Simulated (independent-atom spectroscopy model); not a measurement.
k-ratios are calculated against notional pure-element standards by Monte Carlo with 8000 tracks; absorption is included, secondary fluorescence is not, and H to Be give no line.

Q: At 15 keV and take-off angle 52.5° a compound of density 2.949 g/cm³ gives the k-ratios K Kα 0.176, Pd Lα 0.211, Cl Kα 0.540. It holds only these elements. What is its simplest formula?

A: The composition follows by iterating the matrix correction: K₂PdCl₆, with mass fractions K 19.7 %, Pd 26.8 %, Cl 53.5 %. The matrix corrections, mass fraction over k-ratio, are K 1.12, Pd 1.27, Cl 0.99; the escaping fractions of the generated X-rays are K 0.83, Pd 0.81, Cl 0.93.

Run: 0.55 s of CPU time on 1 thread of Intel(R) Xeon(R) Processor @ 2.60GHz (shared host), peak memory 0.87 GiB. The time includes the standards where they had not yet been cached.
